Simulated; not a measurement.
TiFe: 30 steps of 2.0 fs from 1200 K

The calculation used DFT, PBE, all-electron LAPW, scalar-relativistic.

Command: `dft run input.yaml --threads 2 --pin off --max-ram 6144MiB --backend cpu --events-out ev --progress --plain --runs-dir out` The run took 46 min on 2 threads of Intel(R) Xeon(R) 6975P-C (Granite Rapids) (shared host), peak memory 1.1 GiB.

```yaml
crystal:
  lattice:
    - [5.952, 0.0, 0.0]
    - [0.0, 2.976, 0.0]
    - [0.0, 0.0, 2.976]
  atoms:
    - { symbol: Ti, position: [0.25, 0.5, 0.5] }
    - { symbol: Ti, position: [0.75, 0.5, 0.5] }
    - { symbol: Fe, position: [0.0, 0.0, 0.0], spin: 3.0 }
    - { symbol: Fe, position: [0.5, 0.0, 0.0], spin: 3.0 }
magnetization:
  spin_polarized: true
kpoints:
  mp_grid: { grid: [3, 6, 6] }
scf:
  occupations: { method: fermi_dirac, width: 0.08 }
hamiltonian:
  xc: pbe
  pseudopotentials: { kind: all_electron, lapw: { basis_error: 0.001 } }
output:
  forces: true
  stress: true
md:
  timestep: 2.0
  n_steps: 30
  ensemble: nve
  temperature: 1200
  initial_velocities: maxwell_boltzmann
  seed: 901705
```

The run is spin-polarised from parallel moments and ends with 0.07 μB in the cell; other orders may lie lower.

The cell comes from COD entry 1522778, which wasn't checked; take it as a given geometry.

Each frame lists Cartesian positions (Å) and forces (eV/Å). Free energies count from the first step, -115736.5237 eV.

Step 0 (t = 0.0 fs): E = 0.0 meV, T = 1200 K, conserved energy 0.0 meV

```
Ti    1.4880    1.4880    1.4880     0.000   0.000   0.000
Ti    4.4640    1.4880    1.4880     0.000   0.000   0.000
Fe    0.0000    0.0000    0.0000     0.000   0.000   0.000
Fe    2.9760    0.0000    0.0000     0.000   0.000   0.000
```

Step 1 (t = 2.0 fs): E = +2.8 meV, T = 1193 K, conserved energy 0.0 meV

```
Ti    1.4773    1.4852    1.4720     0.162   0.040   0.076
Ti    4.4625    1.4795    1.4973    -0.054   0.062  -0.017
Fe    0.0011    0.0084    0.0019     0.000  -0.079  -0.023
Fe    2.9853    0.0013    0.0039    -0.108  -0.023  -0.036
```

Step 2 (t = 4.0 fs): E = +11.0 meV, T = 1172 K, conserved energy 0.0 meV

```
Ti    1.4668    1.4824    1.4560     0.318   0.080   0.151
Ti    4.4610    1.4710    1.5065    -0.106   0.124  -0.035
Fe    0.0022    0.0168    0.0038    -0.002  -0.159  -0.047
Fe    2.9946    0.0025    0.0077    -0.210  -0.046  -0.069
```

Step 3 (t = 6.0 fs):

```
Ti    1.4565    1.4797    1.4401
Ti    4.4594    1.4626    1.5158
Fe    0.0032    0.0251    0.0057
Fe    3.0038    0.0037    0.0115
```

Step 4 (t = 8.0 fs): E = +42.4 meV, T = 1091 K, conserved energy +0.1 meV

```
Ti    1.4466    1.4771    1.4244     0.609   0.161   0.298
Ti    4.4576    1.4544    1.5250    -0.194   0.251  -0.076
Fe    0.0043    0.0332    0.0075    -0.015  -0.320  -0.096
Fe    3.0127    0.0049    0.0153    -0.400  -0.091  -0.125
```

Step 5 (t = 10.0 fs): E = +64.6 meV, T = 1034 K, conserved energy +0.1 meV

```
Ti    1.4371    1.4746    1.4090     0.739   0.202   0.370
Ti    4.4557    1.4464    1.5341    -0.228   0.314  -0.099
Fe    0.0054    0.0411    0.0093    -0.026  -0.401  -0.122
Fe    3.0213    0.0060    0.0189    -0.486  -0.114  -0.148
```

Step 6 (t = 12.0 fs): E = +90.1 meV, T = 968 K, conserved energy +0.2 meV

```
Ti    1.4283    1.4723    1.3939     0.857   0.242   0.442
Ti    4.4536    1.4386    1.5431    -0.252   0.377  -0.125
Fe    0.0064    0.0487    0.0110    -0.039  -0.482  -0.148
Fe    3.0296    0.0071    0.0225    -0.566  -0.137  -0.169
```

Step 7 (t = 14.0 fs): E = +118.5 meV, T = 895 K, conserved energy +0.2 meV

```
Ti    1.4202    1.4701    1.3791     0.962   0.282   0.513
Ti    4.4514    1.4312    1.5521    -0.266   0.439  -0.153
Fe    0.0074    0.0560    0.0125    -0.055  -0.561  -0.174
Fe    3.0375    0.0080    0.0259    -0.641  -0.160  -0.186
```

Step 8 (t = 16.0 fs): E = +148.8 meV, T = 818 K, conserved energy +0.2 meV

```
Ti    1.4128    1.4682    1.3647     1.047   0.321   0.582
Ti    4.4489    1.4241    1.5609    -0.264   0.499  -0.182
Fe    0.0084    0.0629    0.0140    -0.072  -0.638  -0.200
Fe    3.0450    0.0088    0.0292    -0.711  -0.182  -0.200
```

Step 9 (t = 18.0 fs): E = +180.2 meV, T = 737 K, conserved energy +0.2 meV

```
Ti    1.4063    1.4666    1.3508     1.122   0.358   0.650
Ti    4.4462    1.4174    1.5696    -0.257   0.557  -0.214
Fe    0.0094    0.0694    0.0153    -0.090  -0.712  -0.225
Fe    3.0520    0.0095    0.0324    -0.774  -0.203  -0.211
```

Step 10 (t = 20.0 fs): E = +212.0 meV, T = 655 K, conserved energy +0.3 meV

```
Ti    1.4007    1.4652    1.3375     1.182   0.393   0.716
Ti    4.4432    1.4111    1.5781    -0.241   0.612  -0.248
Fe    0.0102    0.0754    0.0164    -0.109  -0.781  -0.248
Fe    3.0584    0.0101    0.0354    -0.832  -0.223  -0.220
```

Step 11 (t = 22.0 fs): E = +243.3 meV, T = 574 K, conserved energy +0.3 meV

```
Ti    1.3960    1.4642    1.3247     1.227   0.425   0.780
Ti    4.4401    1.4053    1.5864    -0.215   0.663  -0.283
Fe    0.0110    0.0808    0.0174    -0.127  -0.846  -0.269
Fe    3.0643    0.0105    0.0383    -0.884  -0.242  -0.227
```

Step 12 (t = 24.0 fs): E = +273.4 meV, T = 497 K, conserved energy +0.4 meV

```
Ti    1.3923    1.4635    1.3125     1.256   0.452   0.840
Ti    4.4368    1.4001    1.5945    -0.180   0.710  -0.320
Fe    0.0117    0.0856    0.0182    -0.144  -0.904  -0.289
Fe    3.0696    0.0107    0.0410    -0.931  -0.259  -0.232
```

Step 13 (t = 26.0 fs): E = +301.8 meV, T = 424 K, conserved energy +0.4 meV

```
Ti    1.3897    1.4632    1.3010     1.269   0.476   0.897
Ti    4.4334    1.3954    1.6023    -0.138   0.752  -0.357
Fe    0.0123    0.0898    0.0188    -0.159  -0.954  -0.305
Fe    3.0742    0.0108    0.0435    -0.972  -0.274  -0.235
```

Step 14 (t = 28.0 fs): E = +327.5 meV, T = 358 K, conserved energy +0.5 meV

```
Ti    1.3881    1.4632    1.2902     1.268   0.495   0.949
Ti    4.4299    1.3914    1.6098    -0.088   0.790  -0.394
Fe    0.0128    0.0934    0.0192    -0.172  -0.997  -0.318
Fe    3.0781    0.0106    0.0459    -1.008  -0.287  -0.237
```

Step 15 (t = 30.0 fs): E = +350.0 meV, T = 300 K, conserved energy +0.5 meV

```
Ti    1.3874    1.4637    1.2802     1.253   0.508   0.997
Ti    4.4262    1.3880    1.6170    -0.031   0.821  -0.431
Fe    0.0132    0.0963    0.0194    -0.182  -1.032  -0.327
Fe    3.0814    0.0103    0.0481    -1.039  -0.297  -0.239
```

Step 16 (t = 32.0 fs): E = +369.1 meV, T = 251 K, conserved energy +0.5 meV

```
Ti    1.3878    1.4645    1.2710     1.223   0.515   1.040
Ti    4.4226    1.3852    1.6239     0.031   0.846  -0.466
Fe    0.0134    0.0984    0.0193    -0.189  -1.057  -0.333
Fe    3.0839    0.0098    0.0502    -1.065  -0.304  -0.241
```

Step 17 (t = 34.0 fs): E = +384.4 meV, T = 211 K, conserved energy +0.5 meV

```
Ti    1.3892    1.4658    1.2627     1.179   0.516   1.077
Ti    4.4190    1.3832    1.6304     0.098   0.865  -0.499
Fe    0.0136    0.0998    0.0190    -0.193  -1.073  -0.335
Fe    3.0857    0.0090    0.0521    -1.084  -0.308  -0.243
```

Step 18 (t = 36.0 fs): E = +395.6 meV, T = 182 K, conserved energy +0.5 meV

```
Ti    1.3916    1.4675    1.2552     1.123   0.511   1.109
Ti    4.4155    1.3818    1.6365     0.168   0.877  -0.530
Fe    0.0135    0.1005    0.0185    -0.194  -1.080  -0.333
Fe    3.0867    0.0081    0.0538    -1.098  -0.309  -0.246
```

Step 19 (t = 38.0 fs): E = +402.8 meV, T = 164 K, conserved energy +0.5 meV

```
Ti    1.3948    1.4696    1.2486     1.055   0.500   1.135
Ti    4.4121    1.3811    1.6421     0.241   0.881  -0.558
Fe    0.0134    0.1004    0.0178    -0.191  -1.076  -0.327
Fe    3.0870    0.0069    0.0554    -1.105  -0.305  -0.250
```

Step 20 (t = 40.0 fs): E = +405.9 meV, T = 156 K, conserved energy +0.5 meV

```
Ti    1.3989    1.4721    1.2429     0.975   0.481   1.156
Ti    4.4088    1.3812    1.6473     0.315   0.878  -0.583
Fe    0.0131    0.0996    0.0168    -0.184  -1.063  -0.318
Fe    3.0865    0.0055    0.0567    -1.106  -0.297  -0.256
```

Step 21 (t = 42.0 fs): E = +405.2 meV, T = 158 K, conserved energy +0.5 meV

```
Ti    1.4038    1.4750    1.2381     0.885   0.457   1.172
Ti    4.4059    1.3819    1.6521     0.389   0.868  -0.604
Fe    0.0127    0.0981    0.0156    -0.175  -1.040  -0.305
Fe    3.0853    0.0040    0.0579    -1.099  -0.285  -0.263
```

Step 22 (t = 44.0 fs): E = +400.8 meV, T = 169 K, conserved energy +0.5 meV

```
Ti    1.4094    1.4783    1.2343     0.786   0.426   1.182
Ti    4.4033    1.3834    1.6563     0.462   0.849  -0.621
Fe    0.0122    0.0958    0.0142    -0.164  -1.008  -0.289
Fe    3.0833    0.0022    0.0590    -1.085  -0.267  -0.272
```

Step 23 (t = 46.0 fs): E = +393.1 meV, T = 189 K, conserved energy +0.4 meV

```
Ti    1.4156    1.4819    1.2315     0.679   0.389   1.188
Ti    4.4010    1.3855    1.6601     0.533   0.823  -0.635
Fe    0.0115    0.0929    0.0126    -0.150  -0.968  -0.270
Fe    3.0805    0.0002    0.0598    -1.062  -0.244  -0.283
```

Step 24 (t = 48.0 fs): E = +382.6 meV, T = 216 K, conserved energy +0.4 meV

```
Ti    1.4224    1.4858    1.2296     0.567   0.347   1.189
Ti    4.3992    1.3883    1.6633     0.600   0.790  -0.645
Fe    0.0108    0.0892    0.0108    -0.135  -0.920  -0.249
Fe    3.0770   -0.0019    0.0604    -1.032  -0.217  -0.296
```

Step 25 (t = 50.0 fs): E = +369.7 meV, T = 249 K, conserved energy +0.4 meV

```
Ti    1.4296    1.4900    1.2286     0.450   0.300   1.187
Ti    4.3978    1.3918    1.6660     0.661   0.749  -0.651
Fe    0.0100    0.0850    0.0088    -0.118  -0.865  -0.226
Fe    3.0728   -0.0042    0.0609    -0.992  -0.184  -0.310
```

Step 26 (t = 52.0 fs): E = +354.9 meV, T = 287 K, conserved energy +0.4 meV

```
Ti    1.4372    1.4945    1.2287     0.330   0.248   1.180
Ti    4.3970    1.3958    1.6682     0.716   0.702  -0.654
Fe    0.0090    0.0801    0.0067    -0.102  -0.804  -0.200
Fe    3.0680   -0.0066    0.0611    -0.944  -0.146  -0.326
```

Step 27 (t = 54.0 fs): E = +338.7 meV, T = 329 K, conserved energy +0.3 meV

```
Ti    1.4450    1.4991    1.2296     0.209   0.194   1.170
Ti    4.3968    1.4004    1.6699     0.764   0.649  -0.654
Fe    0.0081    0.0747    0.0045    -0.086  -0.738  -0.174
Fe    3.0624   -0.0091    0.0611    -0.888  -0.104  -0.342
```

Step 28 (t = 56.0 fs): E = +321.6 meV, T = 373 K, conserved energy +0.3 meV

```
Ti    1.4531    1.5039    1.2316     0.089   0.136   1.156
Ti    4.3971    1.4055    1.6710     0.804   0.591  -0.651
Fe    0.0070    0.0688    0.0021    -0.070  -0.668  -0.146
Fe    3.0563   -0.0117    0.0609    -0.822  -0.059  -0.359
```

Step 29 (t = 58.0 fs): E = +304.0 meV, T = 418 K, conserved energy +0.3 meV

```
Ti    1.4611    1.5088    1.2344    -0.030   0.076   1.140
Ti    4.3982    1.4112    1.6716     0.834   0.529  -0.646
Fe    0.0059    0.0624   -0.0004    -0.056  -0.595  -0.118
Fe    3.0496   -0.0144    0.0604    -0.748  -0.011  -0.376
```

Step 30 (t = 60.0 fs): E = +286.4 meV, T = 464 K, conserved energy +0.2 meV

```
Ti    1.4692    1.5138    1.2382    -0.144   0.015   1.120
Ti    4.3998    1.4172    1.6717     0.854   0.463  -0.640
Fe    0.0048    0.0556   -0.0030    -0.043  -0.518  -0.089
Fe    3.0423   -0.0170    0.0596    -0.667   0.040  -0.391
```

(1) Give the energy and forces of step 3.

(2) What is the mean temperature over the last 16 frames?

Answers

(1) E = +24.3 meV, T = 1137 K, conserved energy +0.1 meV
```
Ti    1.4565    1.4797    1.4401     0.468   0.120   0.225
Ti    4.4594    1.4626    1.5158    -0.153   0.187  -0.055
Fe    0.0032    0.0251    0.0057    -0.007  -0.239  -0.071
Fe    3.0038    0.0037    0.0115    -0.308  -0.068  -0.099
```

(2) 257 K; so short a run of so small a cell isn't equilibrated.
